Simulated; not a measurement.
# TaC: a sweep of the PAW cutoff

How much do the results for TaC depend on the PAW cutoff?

Method: DFT, PBE, PAW with the program's default frozen-core files, scalar-relativistic.

**1. Starting point**

The structure is cubic, space group Fm-3m (No. 225). Conventional cell: a = 4.454 Å, b = 4.454 Å, c = 4.454 Å, α = 90.00°, β = 90.00°, γ = 90.00°. Ta (site symmetry m-3m) has 6 C at 2.23 Å as nearest neighbours. C (site symmetry m-3m) has 6 Ta at 2.23 Å as nearest neighbours.

As a file:

```cif
data_structure
_symmetry_space_group_name_H-M 'P 1'
_symmetry_Int_Tables_number 1
_cell_length_a 3.1495
_cell_length_b 3.1495
_cell_length_c 3.1495
_cell_angle_alpha 60.000
_cell_angle_beta 60.000
_cell_angle_gamma 60.000
_cell_volume 22.09
loop_
_atom_site_label
_atom_site_type_symbol
_atom_site_fract_x
_atom_site_fract_y
_atom_site_fract_z
_atom_site_occupancy
Ta1 Ta 0.00000 0.00000 0.00000 1
C1 C 0.50000 0.50000 0.50000 1
```

The cell comes from a crystallographic database entry that wasn't checked; take it as a given geometry, which may be far from equilibrium.

Atoms are numbered in the order of the input: Ta1, C2.

**2. With PAW files, cutoff 200 eV**

Contents of input.yaml:

```yaml
crystal:
  lattice:
    - [0.0, 2.227, 2.227]
    - [2.227, 0.0, 2.227]
    - [2.227, 2.227, 0.0]
  atoms:
    - { symbol: Ta, position: [0.0, 0.0, 0.0] }
    - { symbol: C, position: [0.5, 0.5, 0.5] }
kpoints:
  mp_grid: { grid: [13, 13, 13] }
scf:
  occupations: { method: fermi_dirac, width: 0.08 }
hamiltonian:
  xc: pbe
  pseudopotentials: { kind: paw }
output:
  forces: true
  stress: true
  eigenvalues: true
  efg: { contact_densities: true }
basis:
  ecutwfc: 200
```

The log of the run, shortened:

```text
Warning: basis.ecutwfc = 200 eV is below the records' recommended 420 eV, and the density's cutoff is lower with it unless basis.ecutrho_ratio is high enough to keep the records' density cutoff: compare with a run at a higher cutoff
Ta: output.efg is read without spin–orbit coupling, which moves field gradients at and beside such atoms by some per cent and up to a factor of two; PAW files take it under magnetization.noncollinear and magnetization.spin_orbit
[...]
Pseudopotentials: kind: paw
Pseudopotential: Ta, paw, valence charge 13, recommended cutoff 420 eV (normal)
Pseudopotential: C, paw, valence charge 4, recommended cutoff 420 eV (normal)
Functional definition: PBE
[...]
Crystal: 2 atoms, lattice volume = 22.090 Å³
Basis set: ecut = 200 eV, 137 PW (Γ), exchange–correlation on 30×30×30 points (8 copies of the dense FFT grid, shifted against one another)
Bands: 13, of which v1, the nominal top of the filled ones, is band 9 counted from 1 (8 counted from 0)
Symmetry: 48 space group operations
Space group: Fm-3m (ITA 225), of the structure as read, at distance tolerance 2.8e-5 Å
k-points: 84 of 2197
[...]
SCF iter   1: F=—  HF=-10181.945994 eV  |F-HF|=—  |Δ(HF+E_count)|=         —  Δρ=4.56e-2  dr2=2.16e-1  ethr=1.77e-3  ⟨swp⟩=4.6  Hψ=5309  notcnv=0
[...]
SCF iter   6: F=-10181.879812 eV  HF=-10181.879812 eV  |F-HF|=1.16e-10  |Δ(HF+E_count)|=   3.11e-9  Δρ=2.99e-6  dr2=9.64e-10  ethr=5.88e-10  ⟨swp⟩=4.1  Hψ=3041  notcnv=0
[...]
SCF converged after 6 iterations
Free energy (F): -10181.879812 eV
[...]
E sigma→0 (E₀):  -10181.874390 eV
Entropy (-TS):   -0.010844 eV (-5.422 meV/atom)
Fermi energy:    20.176528 eV
[...]
--- Forces (eV/Å), atoms counted from 1 ---
  atom   1  Ta    -0.00000000     0.00000000     0.00000000
  atom   2  C      0.00000000    -0.00000000     0.00000000
[...]
--- Stress (GPa, compression-positive) ---
        4.509432      -0.000000      -0.000000
        0.000000       4.509432       0.000000
       -0.000000      -0.000000       4.509432
  P = ⅓ Tr σ = 4.5094 GPa (45.094 kbar)
--- PAW observables at the nuclei: V_zz in 10²¹ V/m², potentials from the cell's mean, atoms counted from 1 ---
  atom   1  Ta V_zz =    -0.000000   η = 0.0000   by run symmetry: forbidden
            electrostatic potential = -14498.765895 V   contact ρ = 8154443.390671 e/Å³
  atom   2  C  V_zz =    -0.000000   η = 0.0000   by run symmetry: forbidden
            electrostatic potential = -428.889375 V   contact ρ = 869.148935 e/Å³
--- Band table (eV; the first three rows and the last of 84) ---
  k-point 0: bands = ["-49.1246", "-15.0323", "-15.0323", "-15.0323", "5.0976", "18.8095", "18.8095", "18.8095", "19.7224", "19.7224", "19.7224", "20.8306", "20.8306"]
[...]
```

Wall time 1.9 s (1 thread, shared host).

Read from it: pressure 4.51 GPa; no gap.

**3. With PAW files, cutoff 300 eV**

input.yaml: that of step 2 with these lines changed.

```diff
@@ -21,2 +21,2 @@
 basis:
-  ecutwfc: 200
+  ecutwfc: 300
```

The log of the run, shortened:

```text
Warning: basis.ecutwfc = 300 eV is below the records' recommended 420 eV, and the density's cutoff is lower with it unless basis.ecutrho_ratio is high enough to keep the records' density cutoff: compare with a run at a higher cutoff
Ta: output.efg is read without spin–orbit coupling, which moves field gradients at and beside such atoms by some per cent and up to a factor of two; PAW files take it under magnetization.noncollinear and magnetization.spin_orbit
[...]
Pseudopotentials: kind: paw
Pseudopotential: Ta, paw, valence charge 13, recommended cutoff 420 eV (normal)
Pseudopotential: C, paw, valence charge 4, recommended cutoff 420 eV (normal)
Functional definition: PBE
[...]
Crystal: 2 atoms, lattice volume = 22.090 Å³
Basis set: ecut = 300 eV, 259 PW (Γ), exchange–correlation on 36×36×36 points (8 copies of the dense FFT grid, shifted against one another)
Bands: 13, of which v1, the nominal top of the filled ones, is band 9 counted from 1 (8 counted from 0)
[...]
Free energy (F): -10184.241190 eV
[...]
E sigma→0 (E₀):  -10184.236165 eV
Entropy (-TS):   -0.010049 eV (-5.025 meV/atom)
Fermi energy:    20.063589 eV
[...]
--- Forces (eV/Å), atoms counted from 1 ---
  atom   1  Ta    -0.00000000     0.00000000     0.00000000
  atom   2  C      0.00000000    -0.00000000    -0.00000000
[...]
--- Stress (GPa, compression-positive) ---
        5.364928      -0.000000      -0.000000
        0.000000       5.364928       0.000000
        0.000000      -0.000000       5.364928
  P = ⅓ Tr σ = 5.3649 GPa (53.649 kbar)
--- PAW observables at the nuclei: V_zz in 10²¹ V/m², potentials from the cell's mean, atoms counted from 1 ---
  atom   1  Ta V_zz =    -0.000000   η = 0.0000   by run symmetry: forbidden
            electrostatic potential = -14500.391872 V   contact ρ = 8154446.245757 e/Å³
  atom   2  C  V_zz =    +0.000000   η = 0.0000   by run symmetry: forbidden
            electrostatic potential = -430.581102 V   contact ρ = 868.526408 e/Å³
--- Band table (eV; the first three rows and the last of 84) ---
  k-point 0: bands = ["-48.6981", "-14.9699", "-14.9699", "-14.9699", "5.2183", "18.7142", "18.7142", "18.7142", "19.5677", "19.5677", "19.5677", "20.7164", "20.7164"]
[...]
```

Wall time 1.8 s (1 thread, shared host).

This run gives: pressure 5.36 GPa; no gap.

**4. With PAW files, cutoff 500 eV**

input.yaml: that of step 3 with these lines changed.

```diff
@@ -21,2 +21,2 @@
 basis:
-  ecutwfc: 300
+  ecutwfc: 500
```

The log of the run, shortened:

```text
Ta: output.efg is read without spin–orbit coupling, which moves field gradients at and beside such atoms by some per cent and up to a factor of two; PAW files take it under magnetization.noncollinear and magnetization.spin_orbit
[...]
Pseudopotentials: kind: paw
Pseudopotential: Ta, paw, valence charge 13, recommended cutoff 420 eV (normal)
Pseudopotential: C, paw, valence charge 4, recommended cutoff 420 eV (normal)
Functional definition: PBE
[...]
Crystal: 2 atoms, lattice volume = 22.090 Å³
Basis set: ecut = 500 eV, 537 PW (Γ), exchange–correlation on 48×48×48 points (8 copies of the dense FFT grid, shifted against one another)
Bands: 13, of which v1, the nominal top of the filled ones, is band 9 counted from 1 (8 counted from 0)
Symmetry: 48 space group operations
Space group: Fm-3m (ITA 225), of the structure as read, at distance tolerance 2.8e-5 Å
k-points: 84 of 2197
[...]
--- Forces (eV/Å), atoms counted from 1 ---
  atom   1  Ta    -0.00000000     0.00000000     0.00000000
  atom   2  C      0.00000000    -0.00000000    -0.00000000
[...]
--- Stress (GPa, compression-positive) ---
        4.807445      -0.000000       0.000000
       -0.000000       4.807445       0.000000
       -0.000000      -0.000000       4.807445
  P = ⅓ Tr σ = 4.8074 GPa (48.074 kbar)
--- PAW observables at the nuclei: V_zz in 10²¹ V/m², potentials from the cell's mean, atoms counted from 1 ---
  atom   1  Ta V_zz =    +0.000000   η = 0.0000   by run symmetry: forbidden
            electrostatic potential = -14500.424361 V   contact ρ = 8154445.626564 e/Å³
  atom   2  C  V_zz =    +0.000000   η = 0.0000   by run symmetry: forbidden
            electrostatic potential = -430.897755 V   contact ρ = 868.448992 e/Å³
--- Band table (eV; the first three rows and the last of 84) ---
  k-point 0: bands = ["-48.7058", "-14.9753", "-14.9753", "-14.9753", "5.2362", "18.7091", "18.7091", "18.7091", "19.5465", "19.5465", "19.5465", "20.7064", "20.7064"]
[...]
```

It took 2.6 s on 1 thread, shared host.

In short: pressure 4.81 GPa; no gap.

**5. With PAW files, cutoff 600 eV**

input.yaml: that of step 4 with these lines changed.

```diff
@@ -21,2 +21,2 @@
 basis:
-  ecutwfc: 500
+  ecutwfc: 600
```

The log of the run, shortened:

```text
Ta: output.efg is read without spin–orbit coupling, which moves field gradients at and beside such atoms by some per cent and up to a factor of two; PAW files take it under magnetization.noncollinear and magnetization.spin_orbit
[...]
Pseudopotentials: kind: paw
Pseudopotential: Ta, paw, valence charge 13, recommended cutoff 420 eV (normal)
Pseudopotential: C, paw, valence charge 4, recommended cutoff 420 eV (normal)
Functional definition: PBE
[...]
Crystal: 2 atoms, lattice volume = 22.090 Å³
Basis set: ecut = 600 eV, 725 PW (Γ), exchange–correlation on 54×54×54 points (8 copies of the dense FFT grid, shifted against one another)
Bands: 13, of which v1, the nominal top of the filled ones, is band 9 counted from 1 (8 counted from 0)
Symmetry: 48 space group operations
Space group: Fm-3m (ITA 225), of the structure as read, at distance tolerance 2.8e-5 Å
k-points: 84 of 2197
[...]
--- Forces (eV/Å), atoms counted from 1 ---
  atom   1  Ta    -0.00000000     0.00000000     0.00000000
  atom   2  C      0.00000000     0.00000000     0.00000000
[...]
--- Stress (GPa, compression-positive) ---
        4.805770      -0.000000      -0.000000
       -0.000000       4.805770       0.000000
        0.000000       0.000000       4.805770
  P = ⅓ Tr σ = 4.8058 GPa (48.058 kbar)
--- PAW observables at the nuclei: V_zz in 10²¹ V/m², potentials from the cell's mean, atoms counted from 1 ---
  atom   1  Ta V_zz =    -0.000000   η = 0.0000   by run symmetry: forbidden
            electrostatic potential = -14500.430734 V   contact ρ = 8154445.607935 e/Å³
  atom   2  C  V_zz =    +0.000000   η = 0.0000   by run symmetry: forbidden
            electrostatic potential = -430.894777 V   contact ρ = 868.449665 e/Å³
--- Band table (eV; the first three rows and the last of 84) ---
  k-point 0: bands = ["-48.7057", "-14.9754", "-14.9754", "-14.9754", "5.2362", "18.7091", "18.7091", "18.7091", "19.5465", "19.5465", "19.5465", "20.7064", "20.7064"]
[...]
```

It took 3.2 s on 1 thread, shared host.

In short: pressure 4.81 GPa; no gap.

**6. With PAW files, cutoff 800 eV**

input.yaml: that of step 5 with these lines changed.

```diff
@@ -21,2 +21,2 @@
 basis:
-  ecutwfc: 600
+  ecutwfc: 800
```

The log of the run, shortened:

```text
Ta: output.efg is read without spin–orbit coupling, which moves field gradients at and beside such atoms by some per cent and up to a factor of two; PAW files take it under magnetization.noncollinear and magnetization.spin_orbit
[...]
Pseudopotentials: kind: paw
Pseudopotential: Ta, paw, valence charge 13, recommended cutoff 420 eV (normal)
Pseudopotential: C, paw, valence charge 4, recommended cutoff 420 eV (normal)
Functional definition: PBE
[...]
Crystal: 2 atoms, lattice volume = 22.090 Å³
Basis set: ecut = 800 eV, 1139 PW (Γ), exchange–correlation on 60×60×60 points (8 copies of the dense FFT grid, shifted against one another)
Bands: 13, of which v1, the nominal top of the filled ones, is band 9 counted from 1 (8 counted from 0)
Symmetry: 48 space group operations
Space group: Fm-3m (ITA 225), of the structure as read, at distance tolerance 2.8e-5 Å
k-points: 84 of 2197
[...]
--- Forces (eV/Å), atoms counted from 1 ---
  atom   1  Ta    -0.00000000     0.00000000     0.00000000
  atom   2  C      0.00000000    -0.00000000     0.00000000
[...]
--- Stress (GPa, compression-positive) ---
        4.803304       0.000000       0.000000
       -0.000000       4.803304      -0.000000
       -0.000000       0.000000       4.803304
  P = ⅓ Tr σ = 4.8033 GPa (48.033 kbar)
--- PAW observables at the nuclei: V_zz in 10²¹ V/m², potentials from the cell's mean, atoms counted from 1 ---
  atom   1  Ta V_zz =    +0.000000   η = 0.0000   by run symmetry: forbidden
            electrostatic potential = -14500.429519 V   contact ρ = 8154445.581543 e/Å³
  atom   2  C  V_zz =    -0.000000   η = 0.0000   by run symmetry: forbidden
            electrostatic potential = -430.890888 V   contact ρ = 868.450452 e/Å³
--- Band table (eV; the first three rows and the last of 84) ---
  k-point 0: bands = ["-48.7058", "-14.9756", "-14.9756", "-14.9756", "5.2361", "18.7090", "18.7090", "18.7090", "19.5463", "19.5463", "19.5463", "20.7063", "20.7063"]
[...]
```

It took 3.4 s on 1 thread, shared host.

Result: pressure 4.80 GPa; no gap.

**7. The sweep in one table**

```
cutoff (eV)  energy from the last row (meV/atom)  pressure (GPa)  SCF cycles, all passes   time
        200                              1257.82            4.51                       6  1.9 s
        300                                76.93            5.36                       6  1.8 s
        500                                 0.46            4.81                       6  2.6 s
        600                                 0.24            4.81                       6  3.2 s
        800                                 0.00            4.80                       6  3.4 s
```

Energies are those extrapolated to zero smearing.

**8. Outcome**

```
                             quantity             value
energy error of the loosest run (PAW)   1257.8 meV/atom
               within 1 meV/atom from     cutoff 500 eV
    pressure, lowest to highest (PAW)  4.51 to 5.36 GPa
```

At the loosest setting in the table the energy misses the tightest run by 1257.8 meV/atom; from cutoff 500 eV on, all lie within 1 meV/atom of it. The energy falls at every step, as a growing basis should make it. The pressure spans 0.86 GPa (PAW). Spin-orbit coupling is left out, though the cell holds Ta; in elements this heavy it can shift bands and gaps by tenths of an eV.
